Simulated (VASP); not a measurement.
The system is In2Se3.

```
CELL_PARAMETERS angstrom
3.97541 0.00000 0.00000
1.98610 3.44403 0.00000
0.01644 0.02833 9.86408
ATOMIC_POSITIONS crystal
In 0.66685 0.66583 0.18963
In 0.33315 0.33417 0.81037
Se 0.66656 0.66882 0.67635
Se 0.33344 0.33118 0.32365
Se 0.00000 0.00000 0.00000
```

The cell comes from a database or a generator and needn't be the stable form of this composition.

| Property | Result |
| --- | --- |
| Program | VASP 6.6.1 |
| Task | relaxation of cell and atoms |
| Functional | LDA |
| Potentials or basis | VASP PAW LDA potentials, release 64 (In_d, Se) |
| Cutoff | 600 eV |
| k mesh | 6 × 6 × 3 |
| Occupations | fermi-dirac, width 0.05 eV |
| Spin | no spin polarisation |

At the start: pressure -2.5 GPa; volume 27.01 Å³/atom.

Q: How do energy, volume and symmetry change on relaxing?

A: Over 24 steps the energy falls by 19.3 meV/atom and the volume is 24.40 Å³/atom (-9.7 %); space group P-3m1 (No. 164, to 0.05 Å).

Step by step:
```tsv
step	energy change (eV)	largest force (eV/Å)	pressure (GPa)	volume (Å³)
1	0.0000	0.1114	-2.55	135.05
2	-0.0313	0.4529	1.54	126.83
3	-0.0452	0.2405	-0.03	129.66
4	-0.0523	0.1639	-0.04	129.04
5	-0.0549	0.1222	-0.03	128.32
6	-0.0549	0.1053	-0.02	128.38
7	-0.0569	0.1060	-0.05	128.18
8	-0.0628	0.1066	-0.13	127.56
9	-0.0734	0.1086	-0.27	126.33
10	-0.0876	0.1104	-0.41	123.86
11	-0.0555	0.3992	-0.14	118.95
12	-0.0895	0.1090	-0.34	123.26
13	-0.0922	0.0749	-0.11	122.69
14	-0.0943	0.0223	0.27	121.73
15	-0.0944	0.0172	0.37	121.51
16	-0.0958	0.0181	0.23	121.61
17	-0.0963	0.0228	0.01	121.75
18	-0.0963	0.0216	0.05	121.72
19	-0.0963	0.0211	0.06	121.72
20	-0.0964	0.0139	0.02	121.81
21	-0.0964	0.0183	-0.03	121.92
22	-0.0964	0.0144	-0.03	121.95
23	-0.0965	0.0091	-0.01	122.02
24	-0.0965	0.0040	0.01	121.99
```

Final structure:
```
CELL_PARAMETERS angstrom
3.92327 0.00078 -0.00151
1.96072 3.39865 -0.00271
0.01173 0.02140 9.15007
ATOMIC_POSITIONS crystal
In 0.66673 0.66531 0.19918
In 0.33327 0.33469 0.80082
Se 0.66657 0.66863 0.65499
Se 0.33343 0.33137 0.34501
Se 0.00000 0.00000 0.00000
```

Run time: the LDA cell relaxation behind this (5 atoms in its input) needed 46 min on one MPI rank of Intel Xeon Platinum 8488C (Sapphire Rapids). Launch command: `mpirun -np 1 vasp_std > vasp.out`. The host was shared with other jobs, which can slow a run.
